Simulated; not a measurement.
**Strain and the gap of Ga2Os (Fddd)**

Ga2Os (Fddd) from a database of computed structures, relaxed with r2SCAN. Space group Fddd (No. 70), orthorhombic; a = 4.718 Å, b = 8.257 Å, c = 8.706 Å in the conventional setting, 14.13 Å³ an atom. Ga is surrounded by 5 Os at 2.57–2.75 Å and 5 Ga at 2.57–2.76 Å; Os is surrounded by 10 Ga at 2.57–2.75 Å.

The axes x, y and z are those of this cell:
```xyz
6
Lattice="0.0000 4.1286 4.3528 2.3589 0.0000 4.3528 2.3589 4.1286 0.0000" Properties=species:S:1:pos:R:3 pbc="T T T"
Ga    1.1795    3.4461    2.1764
Ga    1.1795    0.6825    2.1764
Ga    2.3589    6.8753    4.3528
Ga    2.3589    1.3818    4.3528
Os    3.5384    6.1929    6.5293
Os    2.3589    4.1286    4.3528
```

Unstrained: PBE gives an indirect gap of 0.711 eV, from Γ to Γ–Σ₀ (0.75 of the way from Γ); the least direct gap is 0.937 eV at L. The r2SCAN gap is indirect, 0.913 eV (Γ to Γ–Σ₀ (0.75 of the way from Γ)), below the direct gap of 1.065 eV at L. A second conduction valley, at L, lies only 22 meV higher, so their order isn't settled. With HSE06 the valence top lies at Γ and the conduction bottom at Γ–Σ₀ (0.75 of the way from Γ), 1.288 eV higher; the smallest vertical gap, at L, is 1.576 eV. A second conduction valley, at L, lies only 5 meV higher, so their order isn't settled. Meshes: PBE 8×8×8, r2SCAN 8×8×8, HSE06 4×4×4. Strains are changes of length per length. After each strain the atoms were relaxed again with r2SCAN within the symmetry that the strain leaves, so tilts or polar shifts that break it weren't tested; points keep the names that they have in the unstrained zone. No spin polarisation and no zero-point or thermal motion.

Changes of the least gap in eV (an overlap counts as a negative gap):

| strain | volume change (%) | space group | PBE | r2SCAN | HSE06 | energy rise, r2SCAN (meV/atom) |
| --- | --- | --- | --- | --- | --- | --- |
| isotropic +3.95 % on every length | +12.3 | Fddd | -0.253 | -0.249 | -0.311 | 110.0 |
| uniaxial +5.93 % along x | +5.9 | Fddd | +0.051 | +0.054 | +0.017 | 47.5 |
| isotropic +1.84 % on every length | +5.6 | Fddd | -0.114 | -0.111 | -0.136 | 25.8 |

Isotropic +3.95 % on every length. HSE06: the gap goes from 1.288 to 0.977 eV (-0.311 eV); the edges go from Γ → Γ–Σ₀ (0.75) to Γ → L. Stress change with r2SCAN, compression positive: xx -17.55, yy -15.52, zz -21.05 GPa.

Uniaxial +5.93 % along x, other directions held. HSE06: the gap goes from 1.288 to 1.305 eV (+0.017 eV); the edges go from Γ → Γ–Σ₀ (0.75) to Γ → Σ₀. Stress change with r2SCAN, compression positive: xx -16.44, yy -3.85, zz -7.79 GPa.

Isotropic +1.84 % on every length. HSE06: the gap goes from 1.288 to 1.152 eV (-0.136 eV); the edges go from Γ → Γ–Σ₀ (0.75) to Γ → L. Stress change with r2SCAN, compression positive: xx -9.71, yy -8.46, zz -11.41 GPa.

Spin-orbit coupling is left out, which matters wherever the heavy atoms make up the band edges.

Where an edge lies off the special points, it is a point of the mesh or the k point where a search put PBE's edge or least direct gap, reused for the other functionals, whose own edges may lie a little apart.

The meshes of the hybrids are coarse, so their gaps aren't converged to the digits shown.

Wall time of the runs with 6 atoms in the input: PBE single point (4 runs), 8.1 to 11 s each; r2SCAN single point (4 runs), 21 to 24 s each; HSE06 single point (4 runs), 2.1 to 2.4 min each. They ran on 4 threads of Arm Neoverse V1. Launch command: `dft run input.yaml --threads 4 --pin off --max-ram 4608MiB --backend cpu --events-out ev --progress --plain --runs-dir out`. The times give a sense of scale, and aren't a controlled comparison. The hosts were shared, and the program was a development build.
